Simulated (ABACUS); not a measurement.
# TaRu (Cmmm) in ABACUS: reference runs, part 2 of 2

ABACUS 3.10.1. The steps go on from the part before.

## 3. Single point, PBE (atoms moved at random, drawn with an rms of 0.05 Å)

Contents of INPUT:

```
INPUT_PARAMETERS
suffix              TaRu
calculation         scf
basis_type          pw
pseudo_dir          ./
symmetry            1
dft_functional      pbe
ecutwfc             84
pseudo_rcut         7
nspin               1
nbands              19
ks_solver           dav
smearing_method     fd
smearing_sigma      0.00367493
scf_thr             1e-08
scf_nmax            100
mixing_type         broyden
mixing_beta         0.7
cal_force           1
cal_stress          1
kpar                4
```

Contents of STRU:

```
ATOMIC_SPECIES
Ta 180.9479 Ta.upf
Ru 101.0700 Ru.upf

LATTICE_CONSTANT
1.8897261246

LATTICE_VECTORS
1.6541220000 -2.3416130000 0.0000000000
1.6541220000 2.3416130000 0.0000000000
0.0000000000 0.0000000000 4.1624230000

ATOMIC_POSITIONS
Direct

Ta
0.0
1
0.5082850000 0.5093980000 0.4959540000 1 1 1

Ru
0.0
1
0.0104280000 -0.0221210000 -0.0138380000 1 1 1
```

Contents of KPT:

```
K_POINTS
0
Gamma
10 10 7 0 0 0
```

Potentials or basis: PseudoDojo NC SR 0.4.1 PBE standard, plane waves.

Started as:

```sh
$ OMP_NUM_THREADS=1 mpirun -np 4 abacus > log
```

running log:

```text
ABACUS v3.10.1

               Atomic-orbital Based Ab-initio Computation at UStc

 ------------------------------------------------------------------------------------

 READING GENERAL INFORMATION
                           global_out_dir = OUT.TaRu/
                           global_in_card = INPUT
                               pseudo_dir = ./
                              orbital_dir =
                                    DSIZE = 4
                                    GSIZE = 1

 READING UNITCELL INFORMATION
                                    ntype = 2
                  lattice constant (Bohr) = 1.88973
              lattice constant (Angstrom) = 1

 READING ATOM TYPE 1
                               atom label = Ta
                      L=0, number of zeta = 1
                      L=1, number of zeta = 1
                      L=2, number of zeta = 1
             number of atom for this type = 1

 READING ATOM TYPE 2
                               atom label = Ru
                      L=0, number of zeta = 1
                      L=1, number of zeta = 1
                      L=2, number of zeta = 1
             number of atom for this type = 1

                        TOTAL ATOM NUMBER = 2
DIRECT COORDINATES
    atom                   x                   y                   z     mag                  vx                  vy                  vz
taud_Ta1            0.5082850000        0.5093980000        0.4959540000  0.0000        0.0000000000        0.0000000000        0.0000000000
taud_Ru1            0.0104280000        0.9778790000        0.9861620000  0.0000        0.0000000000        0.0000000000        0.0000000000

                          Volume (Bohr^3) = 217.598
                             Volume (A^3) = 32.2447

 Lattice vectors: (Cartesian coordinate: in unit of a_0)
             +1.65412            -2.34161                  +0
             +1.65412            +2.34161                  +0
                   +0                  +0            +4.16242
 Reciprocal vectors: (Cartesian coordinate: in unit of 2 pi/a_0)
            +0.302275           -0.213528                  +0
            +0.302275           +0.213528                  -0
                   -0                  -0           +0.240245
 The esolver type has been set to : ksdft_pw

                PAO radial cut off (Bohr) = 7

 Read in pseudopotential file is Ta.upf
                     pseudopotential type = NC
          exchange-correlation functional = PBE
                 nonlocal core correction = 1
                        valence electrons = 13
                                     lmax = 3
                           number of zeta = 4
                     number of projectors = 8
                           L of projector = 0
                           L of projector = 0
                           L of projector = 1
                           L of projector = 1
                           L of projector = 2
                           L of projector = 2
                           L of projector = 3
                           L of projector = 3
                PAO radial cut off (Bohr) = 7

 Read in pseudopotential file is Ru.upf
                     pseudopotential type = NC
          exchange-correlation functional = PBE
                 nonlocal core correction = 1
                        valence electrons = 16
                                     lmax = 2
                           number of zeta = 4
                     number of projectors = 6
                           L of projector = 0
                           L of projector = 0
                           L of projector = 1
                           L of projector = 1
                           L of projector = 2
                           L of projector = 2
     initial pseudo atomic orbital number = 20

 SETUP THE ELECTRONS NUMBER
            electron number of element Ta = 13
      total electron number of element Ta = 13
            electron number of element Ru = 16
      total electron number of element Ru = 16
            AUTOSET number of electrons:  = 29
[... 94 lines left out ...]
       6  0.50000000  0.00000000  0.00000000  0.0014       5
[... 22 lines left out ...]
      29  0.20000000  0.30000000  0.00000000  0.0029      32
      30  0.30000000  0.30000000  0.00000000  0.0029      33
[... 322 further k points ...]

                               nkstot now = 352
[... K-POINTS DIRECT COORDINATES: 352 rows ...]

           k-point number in this process = 88
       minimum distributed K point number = 88
[... stars of the k points ...]

[... K-POINTS CARTESIAN COORDINATES: 88 rows ...]

[... K-POINTS DIRECT COORDINATES: 88 rows ...]

 SETUP PLANE WAVES FOR WAVE FUNCTIONS
     energy cutoff for wavefunc (unit:Ry) = 84
              fft grid for wave functions = [ 32, 32, 45 ]
                    number of plane waves = 3873
                         number of sticks = 229

 PARALLEL PW FOR WAVE FUNCTIONS
     PROC   COLUMNS(POT)             PW
        1            229           3873
 --------------- sum -------------------
        1            229           3873

 SETUP NONLOCAL PSEUDOPOTENTIALS IN PLANE WAVE BASIS
 Ta non-local projectors:
 projector 1 L=0
 projector 2 L=0
 projector 3 L=1
 projector 4 L=1
 projector 5 L=2
 projector 6 L=2
 projector 7 L=3
 projector 8 L=3
 Ru non-local projectors:
 projector 1 L=0
 projector 2 L=0
 projector 3 L=1
 projector 4 L=1
 projector 5 L=2
 projector 6 L=2
      TOTAL NUMBER OF NONLOCAL PROJECTORS = 50

 Init Non-Local PseudoPotential table :
 Init Non-Local-Pseudopotential done.

                                     npwx = 2853

 Make real space PAO into reciprocal space.
       max mesh points in Pseudopotential = 701
     dq(describe PAO in reciprocal space) = 0.01
                                    max q = 1104

 number of pseudo atomic orbitals for Ta is 4
WARNING: norm of atomic wavefunction # 3 of atomic type Ta is 0.99842, renormalized
WARNING: norm of atomic wavefunction # 4 of atomic type Ta is 0.994991, renormalized

 number of pseudo atomic orbitals for Ru is 4
WARNING: norm of atomic wavefunction # 3 of atomic type Ru is 0.999767, renormalized
WARNING: norm of atomic wavefunction # 4 of atomic type Ru is 0.991548, renormalized

 -------------------------------------------
 SELF-CONSISTENT
 -------------------------------------------
                                 init_chg = atomic

 PW ALGORITHM --------------- ION=   1  ELEC=   1--------------------------------

 Density error is 0.579865035965
                          Error Threshold = 0.01
----------------------------------------------------------
     Energy           Rydberg                 eV
----------------------------------------------------------
 E_KohnSham     -332.0751552127      -4518.1142751268
 E_Harris       -339.3497650979      -4617.0904202924
 E_Fermi        1.5800345360         21.4974727270
----------------------------------------------------------
[... 87 lines left out ...]
 Density error is 1.71382099041e-09
                          Error Threshold = 5.18447605955e-11
----------------------------------------------------------
     Energy           Rydberg                 eV
----------------------------------------------------------
 E_KohnSham     -332.3882757409      -4522.3744984711
 E_KS(sigma->0) -332.3875431041      -4522.3645304359
 E_Harris       -332.3879190661      -4522.3696456619
 E_band         -13.6808185465       -186.1370855371
 E_one_elec     -61.3800565000       -835.1185119625
 E_Hartree      48.0632427161        653.9339652957
 E_xc           -63.7453556560       -867.3000579582
 E_Ewald        -255.3246410273      -3473.8699577758
 E_entropy(-TS) -0.0014652736        -0.0199360703
 E_descf        0.0000000000         0.0000000000
 E_exx          0.0000000000         0.0000000000
 E_Fermi        1.5083628400         20.5223292758
----------------------------------------------------------

 charge density convergence is achieved
 final etot is -4522.3744985 eV
 EFERMI = 20.522329276 eV

 STATE ENERGY(eV) AND OCCUPATIONS    NSPIN == 1
 1/88 kpoint (Cartesian) = 0.0000 0.0000 0.0000 (2807 pws)
       1       -52.1525     0.00285714
       2       -47.4179     0.00285714
       3       -22.2600     0.00285714
       4       -22.0524     0.00285714
       5       -21.8800     0.00285714
       6       -13.9532     0.00285714
[... 104 lines left out ...]
       6       -14.3158     0.00285714
[... 11 lines left out ...]
      18        23.9642    3.63320e-33
      19        24.4958    8.76246e-38

[... levels at 82 further k points ...]

------------------------------------------------------------------------------------------
 TOTAL-FORCE (eV/Angstrom)
------------------------------------------------------------------------------------------
                       Ta1        -0.2189130375        -0.2874437629        -0.4062865034
                       Ru1         0.2189130375         0.2874437629         0.4062865034
------------------------------------------------------------------------------------------

----------------------------------------------------------------
 TOTAL-STRESS (KBAR)
----------------------------------------------------------------
         8.0477137878        -0.9804259791         2.2891692321
        -0.9804259791       -20.4228818286         2.1859095783
         2.2891692321         2.1859095783         8.4969935237
----------------------------------------------------------------
 TOTAL-PRESSURE: -1.292725 KBAR

 --------------------------------------------
 !FINAL_ETOT_IS -4522.3744984710747303 eV
 --------------------------------------------
```

Hardware: 4 MPI ranks of Intel Xeon Platinum 8259CL at 2.50GHz (Skylake/Cascade Lake), shared host.

What came out:

```yaml
Free_energy: -4522.3745 eV
Pressure: -0.1 GPa
Largest_force: 0.544 eV/Å
Band_gap_on_the_k_mesh: none (metal or under the smearing width)
```

Forces in eV/Å, atoms in the order of the input:
```
Ta  -0.219 -0.287 -0.406
Ru   0.219  0.287  0.406
```
